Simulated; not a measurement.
Geometry optimisation: input, command and trajectory.

```yaml
crystal:
  lattice:
    - [4.9902606246, 0.0, 0.0]
    - [0.0, 4.9902606246, 0.0]
    - [0.0, 0.0, 2.7088330223]
  atoms:
    - { symbol: W, position: [0.0, 0.0, 0.0] }
    - { symbol: W, position: [0.5, 0.5, 0.5] }
    - { symbol: O, position: [0.2803868352, 0.2803868352, 0.0] }
    - { symbol: O, position: [0.2196131648, 0.7803868352, 0.5] }
    - { symbol: O, position: [0.7196131648, 0.7196131648, 0.0] }
    - { symbol: O, position: [0.7803868352, 0.2196131648, 0.5] }
basis:
  ecutwfc: 420
kpoints:
  mp_grid: { grid: [8, 8, 14] }
hamiltonian:
  xc: pbe
scf:
  occupations: { method: gaussian, width: 0.1 }
output:
  forces: true
  stress: true
  eigenvalues: true
  write_density: true
  write_potential: true
  elf: true
  volumetric_format: npy
relax:
  adjacent_minimum: "off"
  f_tol: 0.005
  max_steps: 80
  cell: { stress_tol: 0.05 }
```

```bash
dft run input.yaml --threads 1 --pin off --max-ram 2560MiB --backend cpu --events-out ev --progress --plain --runs-dir out
```

Computed with an electronic-structure code, DFT PBE, scalar-relativistic, plane waves, PAW.

Of 5 frames 4 are shown, positions in Å and forces in eV/Å; the SCF threshold varies from step to step. Steps run on the plane waves of an earlier cell, with a Pulay correction in the pressure. The basis is chosen afresh for the last frame, the zero of the energies, and at times for earlier ones too; energy and pressure step there, also at an unchanged geometry.

```xyz
6
Lattice="4.9903 0.0000 0.0000 0.0000 4.9903 0.0000 0.0000 0.0000 2.7088" Properties=species:S:1:pos:R:3:forces:R:3 pbc="T T T" step=1 free_energy_over_end_meV_per_atom=0.24 pressure_GPa=-0.16
W     0.0000    0.0000    0.0000    0.0000    0.0000    0.0000
W     2.4951    2.4951    1.3544    0.0000    0.0000    0.0000
O     1.3992    1.3992    0.0000    0.0399    0.0399    0.0000
O     1.0959    3.8943    1.3544   -0.0399    0.0399    0.0000
O     3.5911    3.5911    0.0000   -0.0399   -0.0399    0.0000
O     3.8943    1.0959    1.3544    0.0399   -0.0399    0.0000
6
Lattice="5.0007 0.0000 0.0000 0.0000 5.0007 0.0000 0.0000 0.0000 2.6931" Properties=species:S:1:pos:R:3:forces:R:3 pbc="T T T" step=2 free_energy_over_end_meV_per_atom=0.05 pressure_GPa=0.18
W     0.0000    0.0000    0.0000    0.0000    0.0000    0.0000
W     2.5004    2.5004    1.3466    0.0000    0.0000    0.0000
O     1.4008    1.4008    0.0000    0.0265    0.0265    0.0000
O     1.0996    3.9012    1.3466   -0.0265    0.0265    0.0000
O     3.5999    3.5999    0.0000   -0.0265   -0.0265    0.0000
O     3.9012    1.0996    1.3466    0.0265   -0.0265    0.0000
6
Lattice="4.9966 0.0000 0.0000 0.0000 4.9966 0.0000 0.0000 0.0000 2.7000" Properties=species:S:1:pos:R:3:forces:R:3 pbc="T T T" step=3 free_energy_over_end_meV_per_atom=-0.02 pressure_GPa=0.00
W     0.0000    0.0000    0.0000    0.0000    0.0000    0.0000
W     2.4983    2.4983    1.3500    0.0000    0.0000    0.0000
O     1.4010    1.4010    0.0000    0.0108    0.0108    0.0000
O     1.0973    3.8993    1.3500   -0.0108    0.0108    0.0000
O     3.5957    3.5957    0.0000   -0.0108   -0.0108    0.0000
O     3.8993    1.0973    1.3500    0.0108   -0.0108    0.0000
6
Lattice="4.9967 0.0000 0.0000 0.0000 4.9967 0.0000 0.0000 0.0000 2.7000" Properties=species:S:1:pos:R:3:forces:R:3 pbc="T T T" step=5 free_energy_over_end_meV_per_atom=0.00 pressure_GPa=0.00
W     0.0000    0.0000    0.0000    0.0000    0.0000    0.0000
W     2.4983    2.4983    1.3500    0.0000    0.0000    0.0000
O     1.4013    1.4013    0.0000    0.0026    0.0026    0.0000
O     1.0970    3.8996    1.3500   -0.0026    0.0026    0.0000
O     3.5954    3.5954    0.0000   -0.0026   -0.0026    0.0000
O     3.8996    1.0970    1.3500    0.0026   -0.0026    0.0000
```

Time: 89 s on 1 thread of Arm Neoverse V1 (shared host), peak memory 0.47 GiB.

Spin–orbit coupling is left out, which can shift energies with elements as heavy as these. Spin polarisation was left out, and a magnetic state may lie lower.